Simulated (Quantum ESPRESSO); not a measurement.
# SrCl2 (Fm-3m) in Quantum ESPRESSO: a series of runs

Runs on SrCl2. Level: LDA. Tasks: single point, equation of state.

Program: Quantum ESPRESSO 7.5. These are calculated values, not measurements. Logs are shortened: lines on timing, memory, paths and dates and some standing lists are left out, and cuts for length are marked.

## Step 1: The crystal as given

Symmetry: Fm-3m, No. 225, cubic system. Conventional cell: a = 6.977 Å, b = 6.977 Å, c = 6.977 Å, α = 90.00°, β = 90.00°, γ = 90.00°. Sr (site symmetry m-3m) has 8 Cl at 3.02 Å as nearest neighbours. Around Cl (site symmetry -43m) lie 4 Sr at 3.02 Å.

## Step 2: Single point, LDA, 26.60 Å³/atom

The input, pw.in:

```
&CONTROL
  calculation = 'scf'
  prefix = 'pwscf'
  outdir = './tmp'
  pseudo_dir = './pseudo'
  tstress = .true.
  disk_io = 'nowf'
/
&SYSTEM
  ibrav = 0
  nat = 3
  ntyp = 2
  ecutwfc = 45
  ecutrho = 360
  nbnd = 19
  occupations = 'smearing'
  smearing = 'fd'
  degauss = 0.00367493
/
&ELECTRONS
  conv_thr = 6d-10
  electron_maxstep = 120
  mixing_beta = 0.5
/
ATOMIC_SPECIES
Sr    87.6200 sr_lda_v1.uspp.F.UPF
Cl    35.4500 cl_lda_v1.4.uspp.F.UPF
CELL_PARAMETERS angstrom
   0.0000000000    3.4171392023    3.4171392023
   3.4171392023    0.0000000000    3.4171392023
   3.4171392023    3.4171392023    0.0000000000
ATOMIC_POSITIONS crystal
Sr     0.0000000000    0.0000000000    0.0000000000
Cl     0.7500000000    0.7500000000    0.7500000000
Cl     0.2500000000    0.2500000000    0.2500000000
K_POINTS automatic
7 7 7 0 0 0
```

Potentials or basis: GBRV 1.5 LDA.

Launch:

```console
$ OMP_NUM_THREADS=1 mpirun -n 2 pw.x -nk 2 -in pw.in > pw.out
```

pw.out:

```text
This program is part of the open-source Quantum ESPRESSO suite
     for quantum simulation of materials; please cite
[... 13 lines left out ...]
     --------------------
     sticks:   dense  smooth     PW     G-vecs:    dense   smooth      PW
     Sum        2065    1039    313                62079    22123    3527

     Using Slab Decomposition

     bravais-lattice index     =            0
     lattice parameter (alat)  =       9.1322  a.u.
     unit-cell volume          =     538.5358 (a.u.)^3
     number of atoms/cell      =            3
     number of atomic types    =            2
     number of electrons       =        24.00
     number of Kohn-Sham states=           19
     kinetic-energy cutoff     =      45.0000  Ry
     charge density cutoff     =     360.0000  Ry
     scf convergence threshold =      6.0E-10
     mixing beta               =       0.5000
     number of iterations used =            8  plain     mixing
     Exchange-correlation=  SLA  PZ   NOGX NOGC
                           (   1   1   0   0   0   0   0)

     celldm(1)=   9.132224  celldm(2)=   0.000000  celldm(3)=   0.000000
     celldm(4)=   0.000000  celldm(5)=   0.000000  celldm(6)=   0.000000

     crystal axes: (cart. coord. in units of alat)
               a(1) = (   0.000000   0.707107   0.707107 )
               a(2) = (   0.707107   0.000000   0.707107 )
               a(3) = (   0.707107   0.707107   0.000000 )

     reciprocal axes: (cart. coord. in units 2 pi/alat)
               b(1) = ( -0.707107  0.707107  0.707107 )
               b(2) = (  0.707107 -0.707107  0.707107 )
               b(3) = (  0.707107  0.707107 -0.707107 )

     PseudoPot. # 1 for Sr read from file:
     sr_lda_v1.uspp.F.UPF
     Pseudo is Ultrasoft + core correction, Zval = 10.0
     Generated by new atomic code, or converted to UPF format
     Using radial grid of  883 points,  6 beta functions with:
                l(1) =   0
                l(2) =   0
                l(3) =   1
                l(4) =   1
                l(5) =   2
                l(6) =   2
     Q(r) pseudized with  6 coefficients,  rinner =    1.400   1.400   1.400
                                                       1.400   1.400

     PseudoPot. # 2 for Cl read from file:
     cl_lda_v1.4.uspp.F.UPF
     Pseudo is Ultrasoft + core correction, Zval =  7.0
     Generated by new atomic code, or converted to UPF format
     Using radial grid of  909 points,  6 beta functions with:
                l(1) =   0
                l(2) =   0
                l(3) =   1
                l(4) =   1
                l(5) =   2
                l(6) =   2
     Q(r) pseudized with  8 coefficients,  rinner =    1.300   1.300   1.300
                                                       1.300   1.300

     atomic species   valence    mass     pseudopotential
     Sr               10.00    87.62000     Sr( 1.00)
     Cl                7.00    35.45000     Cl( 1.00)

     48 Sym. Ops., with inversion, found

   Cartesian axes

     site n.     atom                  positions (alat units)
         1        Sr     tau(   1) = (   0.0000000   0.0000000   0.0000000  )
         2        Cl     tau(   2) = (   1.0606602   1.0606602   1.0606602  )
         3        Cl     tau(   3) = (   0.3535534   0.3535534   0.3535534  )

     number of k points=    20  Fermi-Dirac smearing, width (Ry)=  0.0037
                       cart. coord. in units 2pi/alat
        k(    1) = (   0.0000000   0.0000000   0.0000000), wk =   0.0058309
        k(    2) = (   0.1010153   0.1010153  -0.1010153), wk =   0.0466472
        k(    3) = (   0.2020305   0.2020305  -0.2020305), wk =   0.0466472
        k(    4) = (   0.3030458   0.3030458  -0.3030458), wk =   0.0466472
        k(    5) = (   0.2020305  -0.0000000   0.0000000), wk =   0.0349854
        k(    6) = (   0.3030458   0.1010153  -0.1010153), wk =   0.1399417
[... 12 lines left out ...]
        k(   19) = (  -0.1010153  -0.5050763   0.7071068), wk =   0.1399417
        k(   20) = (   0.0000000  -0.4040610   0.6060915), wk =   0.1399417

     Dense  grid:    62079 G-vectors     FFT dimensions: (  60,  60,  60)

     Smooth grid:    22123 G-vectors     FFT dimensions: (  40,  40,  40)

     Initial potential from superposition of free atoms

     starting charge      23.9729, renormalised to      24.0000

     negative rho (up, down):  9.247E-02 0.000E+00
     Starting wfcs are   21 randomized atomic wfcs

     Self-consistent Calculation

     iteration #  1     ecut=    45.00 Ry     beta= 0.50
     Davidson diagonalization with overlap
     ethr =  1.00E-02,  avg # of iterations =  4.5

     Threshold (ethr) on eigenvalues was too large:
     Diagonalizing with lowered threshold

     Davidson diagonalization with overlap
     ethr =  5.00E-04,  avg # of iterations =  1.2

     negative rho (up, down):  9.364E-02 0.000E+00

     total energy              =    -137.32195299 Ry
     estimated scf accuracy    <       0.11536213 Ry

     iteration #  2     ecut=    45.00 Ry     beta= 0.50
     Davidson diagonalization with overlap
     ethr =  4.81E-04,  avg # of iterations =  2.0

     negative rho (up, down):  9.378E-02 0.000E+00

     total energy              =    -137.34643930 Ry
     estimated scf accuracy    <       0.00601288 Ry

     iteration #  3     ecut=    45.00 Ry     beta= 0.50
     Davidson diagonalization with overlap
     ethr =  2.51E-05,  avg # of iterations =  4.0

     negative rho (up, down):  9.404E-02 0.000E+00

     total energy              =    -137.34651602 Ry
     estimated scf accuracy    <       0.00128522 Ry

     iteration #  4     ecut=    45.00 Ry     beta= 0.50
     Davidson diagonalization with overlap
     ethr =  5.36E-06,  avg # of iterations =  3.4

     negative rho (up, down):  9.408E-02 0.000E+00

     total energy              =    -137.34657371 Ry
     estimated scf accuracy    <       0.00002613 Ry

     iteration #  5     ecut=    45.00 Ry     beta= 0.50
     Davidson diagonalization with overlap
     ethr =  1.09E-07,  avg # of iterations =  4.3

     negative rho (up, down):  9.402E-02 0.000E+00

     total energy              =    -137.34659260 Ry
     estimated scf accuracy    <       0.00000307 Ry

     iteration #  6     ecut=    45.00 Ry     beta= 0.50
     Davidson diagonalization with overlap
     ethr =  1.28E-08,  avg # of iterations =  2.3

     negative rho (up, down):  9.397E-02 0.000E+00

     total energy              =    -137.34659372 Ry
     estimated scf accuracy    <       0.00000017 Ry

     iteration #  7     ecut=    45.00 Ry     beta= 0.50
     Davidson diagonalization with overlap
     ethr =  7.13E-10,  avg # of iterations =  3.1

     negative rho (up, down):  9.397E-02 0.000E+00

     total energy              =    -137.34659377 Ry
     estimated scf accuracy    <          1.7E-09 Ry

     iteration #  8     ecut=    45.00 Ry     beta= 0.50
     Davidson diagonalization with overlap
     ethr =  6.96E-12,  avg # of iterations =  4.3

     negative rho (up, down):  9.397E-02 0.000E+00

     End of self-consistent calculation

          k = 0.0000 0.0000 0.0000 (  2733 PWs)   bands (ev):

   -29.0058 -11.0682 -11.0682 -11.0682  -9.9224  -8.9079   1.1216   1.1216
     1.1216   3.1607   3.1607   3.1607   8.6447   9.3230   9.3230  12.2630
    12.2630  12.2631  13.1230

          k = 0.1010 0.1010-0.1010 (  2740 PWs)   bands (ev):

   -29.0049 -11.1890 -11.0721 -11.0721  -9.7465  -8.9598   1.2066   1.2066
     1.2884   2.8842   3.0299   3.0299   9.1308   9.5131   9.5131  11.4868
    12.2148  12.2149  13.5022

          k = 0.2020 0.2020-0.2020 (  2746 PWs)   bands (ev):

   -29.0027 -11.3807 -11.0807 -11.0807  -9.4884  -9.0084   1.4292   1.4292
     1.6495   2.3564   2.7269   2.7269   9.8588   9.8588   9.9582  11.2676
    12.1665  12.1666  13.0174

          k = 0.3030 0.3030-0.3030 (  2752 PWs)   bands (ev):

   -29.0010 -11.4943 -11.0876 -11.0876  -9.4484  -8.9100   1.6806   1.6806
     1.8642   2.0465   2.4305   2.4305  10.0206  10.0206  10.5565  11.6358
    12.2238  12.2658  12.2658

          k = 0.2020-0.0000 0.0000 (  2742 PWs)   bands (ev):

   -29.0045 -11.2179 -11.0775 -11.0775  -9.6850  -8.9819   1.1672   1.1672
     1.4903   2.4712   3.1744   3.1744   9.1668   9.5299   9.6056  11.8205
    11.8205  12.0271  12.8394

          k = 0.3030 0.1010-0.1010 (  2750 PWs)   bands (ev):

   -29.0028 -11.3604 -11.1004 -11.0871  -9.4349  -9.0550   1.2848   1.2922
     1.8932   1.9384   3.0121   3.0496   9.5608   9.8557   9.9265  11.4718
    11.7098  12.3487  12.8219

          k = 0.4041 0.2020-0.2020 (  2746 PWs)   bands (ev):

   -29.0010 -11.4616 -11.1452 -11.0937  -9.3363  -8.9874   1.4304   1.5100
     1.5152   2.3880   2.7324   2.7342   9.6290  10.1296  10.5534  11.6363
    11.9025  12.2380  12.8005

          k =-0.2020-0.4041 0.4041 (  2739 PWs)   bands (ev):

   -29.0004 -11.4787 -11.1741 -11.0923  -9.3434  -8.9293   1.2974   1.5861
     1.7742   2.3544   2.4240   2.8151   9.6999  10.1806  10.9332  11.3750
    12.1521  12.3708  12.3774

          k =-0.1010-0.3030 0.3030 (  2750 PWs)   bands (ev):

   -29.0015 -11.4190 -11.1558 -11.0840  -9.3430  -9.0282   1.2214   1.7377
     1.8625   2.0833   2.3247   3.0796   9.6367  10.0669  10.3421  11.5873
    11.9037  12.3537  12.9990

          k =-0.0000-0.2020 0.2020 (  2744 PWs)   bands (ev):

   -29.0035 -11.3005 -11.1052 -11.0750  -9.5363  -9.0232   1.1717   1.4176
     1.6181   2.3876   2.6871   3.1911   9.6093   9.6802   9.7813  11.3371
    11.7138  12.7409  13.5588

          k = 0.4041-0.0000 0.0000 (  2754 PWs)   bands (ev):

   -29.0017 -11.4474 -11.0983 -11.0983  -9.2453  -9.1395   1.2906   1.2968
     1.2968   2.4276   3.1568   3.1568   9.1799  10.1195  10.4110  11.5207
    11.5207  11.8726  12.8009

          k = 0.5051 0.1010-0.1010 (  2750 PWs)   bands (ev):

   -29.0002 -11.5074 -11.1517 -11.1059  -9.1935  -9.0530   0.8913   1.3811
     1.4280   2.9332   2.9979   3.0334   9.0855  10.4747  10.7925  11.2193
    11.5966  12.0798  13.2987

          k =-0.1010-0.5051 0.5051 (  2748 PWs)   bands (ev):

   -28.9995 -11.4627 -11.2698 -11.1041  -9.1814  -8.9819   0.8103   1.4001
     1.6467   2.6339   2.8661   3.2278   9.2922  10.5590  10.7614  11.0814
    11.7939  12.6465  13.2722

          k = 0.0000-0.4041 0.4041 (  2744 PWs)   bands (ev):

   -29.0001 -11.3887 -11.3126 -11.0944  -9.1614  -9.0534   0.9906   1.4834
     1.9399   2.1808   2.5792   3.2569   9.4327  10.3644  10.6946  11.3371
    12.0260  12.2815  13.4319

          k = 0.6061-0.0000 0.0000 (  2750 PWs)   bands (ev):

   -28.9994 -11.5826 -11.1150 -11.1150  -9.2582  -8.9258   0.5190   1.4370
     1.4370   3.0838   3.0838   3.3687   8.7148  10.7215  10.8895  11.5463
    11.5463  11.7322  13.6052

          k =-0.0000-0.6061 0.6061 (  2762 PWs)   bands (ev):

   -28.9991 -11.5607 -11.1760 -11.1142  -9.2296  -8.9098   0.4956   1.4281
     1.5147   2.9404   3.0256   3.4904   8.8461  10.5355  10.9394  11.2124
    11.6072  12.7725  13.2668

          k = 0.4041 0.2020 0.0000 (  2747 PWs)   bands (ev):

   -29.0012 -11.4322 -11.1677 -11.0934  -9.2216  -9.1100   1.2023   1.3909
     1.5793   2.4342   2.6721   3.1898   9.4269  10.1004  10.4179  11.5051
    11.9699  11.9986  13.1503

          k =-0.2020-0.4041 0.6061 (  2738 PWs)   bands (ev):

   -28.9999 -11.4414 -11.2621 -11.1017  -9.1908  -9.0115   1.0858   1.1838
     1.9069   2.3228   2.8685   3.1067   9.4729  10.2750  10.8128  11.1934
    11.8646  12.4903  13.1506

          k =-0.1010-0.5051 0.7071 (  2748 PWs)   bands (ev):

   -28.9994 -11.5122 -11.2180 -11.1145  -9.1743  -8.9765   0.6688   1.2457
     1.6961   2.7028   3.1267   3.3222   9.0912  10.6004  10.7408  10.9747
    11.6613  12.7411  13.4672

          k = 0.0000-0.4041 0.6061 (  2748 PWs)   bands (ev):

   -28.9992 -11.4197 -11.3386 -11.1131  -9.1055  -9.0158   0.7653   1.1286
     1.9792   2.3471   3.0950   3.3649   9.3824  10.4380  10.6582  10.8864
    11.7400  12.9237  13.8862

     the Fermi energy is     6.1565 ev

!    total energy              =    -137.34659378 Ry
     estimated scf accuracy    <          1.1E-10 Ry
     smearing contrib. (-TS)   =       0.00000000 Ry
     internal energy E=F+TS    =    -137.34659378 Ry

     The total energy is F=E-TS. E is the sum of the following terms:
     one-electron contribution =     -26.47665220 Ry
     hartree contribution      =      22.24272366 Ry
     xc contribution           =     -37.16633974 Ry
     ewald contribution        =     -95.94632550 Ry

     convergence has been achieved in   8 iterations

     Computing stress (Cartesian axis) and pressure

     negative rho (up, down):  9.397E-02 0.000E+00
          total   stress  (Ry/bohr**3)                   (kbar)     P=       -6.65
  -0.00004519   0.00000000   0.00000000           -6.65        0.00        0.00
   0.00000000  -0.00004519   0.00000000            0.00       -6.65        0.00
   0.00000000   0.00000000  -0.00004519            0.00        0.00       -6.65

=------------------------------------------------------------------------------=
   JOB DONE.
=------------------------------------------------------------------------------=
```

Wall time 16 s (2 MPI ranks of Arm Neoverse V1, shared host); peak memory 0.34 GiB.

Results:

| Quantity | Value |
| --- | --- |
| Free energy | -1868.6956 eV |
| Pressure | -0.7 GPa |
| Band gap on the k mesh | 5.15 eV, indirect (least direct gap 5.35 eV) |

Caveat: an odd mesh through Γ misses points on the zone boundary, where band edges often lie.

## Step 3: Single point, LDA, 27.17 Å³/atom

Changes to pw.in since step 2:

```diff
@@ -28,5 +28,5 @@
 CELL_PARAMETERS angstrom
-   0.0000000000    3.4171392023    3.4171392023
-   3.4171392023    0.0000000000    3.4171392023
-   3.4171392023    3.4171392023    0.0000000000
+   0.0000000000    3.4412043558    3.4412043558
+   3.4412043558    0.0000000000    3.4412043558
+   3.4412043558    3.4412043558    0.0000000000
 ATOMIC_POSITIONS crystal
```

Potentials or basis: GBRV 1.5 LDA.

Launch:

```console
$ OMP_NUM_THREADS=1 mpirun -n 2 pw.x -nk 2 -in pw.in > pw.out
```

Wall time 16 s (2 MPI ranks of Arm Neoverse V1, shared host); peak memory 0.36 GiB.

It converged, with:

```
Free energy            : -1868.6844 eV
Pressure               : -1.5 GPa
Band gap on the k mesh : 5.07 eV, indirect (least direct gap 5.35 eV)
```

Caveat: an odd mesh through Γ misses points on the zone boundary, where band edges often lie.

## Step 4: Single point, LDA, 27.73 Å³/atom

Changes to pw.in since step 3:

```diff
@@ -28,5 +28,5 @@
 CELL_PARAMETERS angstrom
-   0.0000000000    3.4412043558    3.4412043558
-   3.4412043558    0.0000000000    3.4412043558
-   3.4412043558    3.4412043558    0.0000000000
+   0.0000000000    3.4649375496    3.4649375496
+   3.4649375496    0.0000000000    3.4649375496
+   3.4649375496    3.4649375496    0.0000000000
 ATOMIC_POSITIONS crystal
```

Launch:

```console
$ OMP_NUM_THREADS=1 mpirun -n 2 pw.x -nk 2 -in pw.in > pw.out
```

Run time: 16 s. Hardware: 2 MPI ranks of Arm Neoverse V1, shared host; peak memory 0.36 GiB.

The run converged. Its results:

```
Free energy            : -1868.6649 eV
Pressure               : -2.2 GPa
Band gap on the k mesh : 4.99 eV, indirect (least direct gap 5.31 eV)
```

Caveat: an odd mesh through Γ misses points on the zone boundary, where band edges often lie.

## Step 5: Single point, LDA, 28.30 Å³/atom

Changes to pw.in since step 4:

```diff
@@ -28,5 +28,5 @@
 CELL_PARAMETERS angstrom
-   0.0000000000    3.4649375496    3.4649375496
-   3.4649375496    0.0000000000    3.4649375496
-   3.4649375496    3.4649375496    0.0000000000
+   0.0000000000    3.4883500000    3.4883500000
+   3.4883500000    0.0000000000    3.4883500000
+   3.4883500000    3.4883500000    0.0000000000
 ATOMIC_POSITIONS crystal
```

Launch:

```console
$ OMP_NUM_THREADS=1 mpirun -n 2 pw.x -nk 2 -in pw.in > pw.out
```

Run time: 16 s. Hardware: 2 MPI ranks of Arm Neoverse V1, shared host; peak memory 0.36 GiB.

The run converged. Its results:

* Free energy: -1868.6381 eV
* Pressure: -2.9 GPa
* Band gap on the k mesh: 4.91 eV, indirect (least direct gap 5.22 eV)

Caveat: an odd mesh through Γ misses points on the zone boundary, where band edges often lie.

## Step 6: Single point, LDA, 28.86 Å³/atom

Changes to pw.in since step 5:

```diff
@@ -28,5 +28,5 @@
 CELL_PARAMETERS angstrom
-   0.0000000000    3.4883500000    3.4883500000
-   3.4883500000    0.0000000000    3.4883500000
-   3.4883500000    3.4883500000    0.0000000000
+   0.0000000000    3.5114523289    3.5114523289
+   3.5114523289    0.0000000000    3.5114523289
+   3.5114523289    3.5114523289    0.0000000000
 ATOMIC_POSITIONS crystal
```

Potentials or basis: GBRV 1.5 LDA.

Launch:

```console
$ OMP_NUM_THREADS=1 mpirun -n 2 pw.x -nk 2 -in pw.in > pw.out
```

Run time: 22 s. Hardware: 2 MPI ranks of Arm Neoverse V1, shared host; peak memory 0.36 GiB.

Results (log left out):

| Item | Value |
| --- | --- |
| Free energy | -1868.6048 eV |
| Pressure | -3.4 GPa |
| Band gap on the k mesh | 4.84 eV, indirect (least direct gap 5.14 eV) |

Caveat: an odd mesh through Γ misses points on the zone boundary, where band edges often lie.

## Step 7: Single point, LDA, 29.43 Å³/atom

Changes to pw.in since step 6:

```diff
@@ -28,5 +28,5 @@
 CELL_PARAMETERS angstrom
-   0.0000000000    3.5114523289    3.5114523289
-   3.5114523289    0.0000000000    3.5114523289
-   3.5114523289    3.5114523289    0.0000000000
+   0.0000000000    3.5342546063    3.5342546063
+   3.5342546063    0.0000000000    3.5342546063
+   3.5342546063    3.5342546063    0.0000000000
 ATOMIC_POSITIONS crystal
```

Launch:

```console
$ OMP_NUM_THREADS=1 mpirun -n 2 pw.x -nk 2 -in pw.in > pw.out
```

It took 22 s on 2 MPI ranks of Arm Neoverse V1, shared host; peak memory 0.38 GiB.

It converged, with:

* Free energy: -1868.5658 eV
* Pressure: -4.0 GPa
* Band gap on the k mesh: 4.77 eV, indirect (least direct gap 5.06 eV)

Caveat: an odd mesh through Γ misses points on the zone boundary, where band edges often lie.

## Step 8: Single point, LDA, 30.00 Å³/atom

Changes to pw.in since step 7:

```diff
@@ -28,5 +28,5 @@
 CELL_PARAMETERS angstrom
-   0.0000000000    3.5342546063    3.5342546063
-   3.5342546063    0.0000000000    3.5342546063
-   3.5342546063    3.5342546063    0.0000000000
+   0.0000000000    3.5567663891    3.5567663891
+   3.5567663891    0.0000000000    3.5567663891
+   3.5567663891    3.5567663891    0.0000000000
 ATOMIC_POSITIONS crystal
```

Launch:

```console
$ OMP_NUM_THREADS=1 mpirun -n 2 pw.x -nk 2 -in pw.in > pw.out
```

Wall time 22 s (2 MPI ranks of Arm Neoverse V1, shared host); peak memory 0.38 GiB.

The run converged. Its results:

```
Free energy            : -1868.5217 eV
Pressure               : -4.4 GPa
Band gap on the k mesh : 4.70 eV, indirect (least direct gap 4.99 eV)
```

Caveat: an odd mesh through Γ misses points on the zone boundary, where band edges often lie.

## Step 9: Equation of state, LDA

Potentials or basis: GBRV 1.5 LDA.

This step only gathers the single runs of the series.

Results:

```
Equilibrium volume : 26.21 Å³/atom (rough: see the caveat)
Bulk modulus       : 44 GPa (rough)
```

Energy against volume, from the lowest point:
| volume (Å³/atom) | energy (meV/atom) |
| --- | --- |
| 26.601 | 0.00 |
| 27.167 | 3.75 |
| 27.733 | 10.22 |
| 28.299 | 19.17 |
| 28.865 | 30.27 |
| 29.431 | 43.27 |
| 29.997 | 57.98 |

Caveat: the minimum lies near or beyond the end of the volumes run.

## Step 10: For comparison

An earlier run on the cell as given: functional PBEsol; potentials or basis GBRV 1.5 PBEsol; cutoff 612 eV; density cutoff 4898 eV; k mesh 7 × 7 × 7; occupations fermi-dirac, width 0.05 eV; no spin polarisation.

- Pressure: -1.1 GPa
- Band gap on the k mesh: 5.18 eV, indirect (least direct gap 5.48 eV)
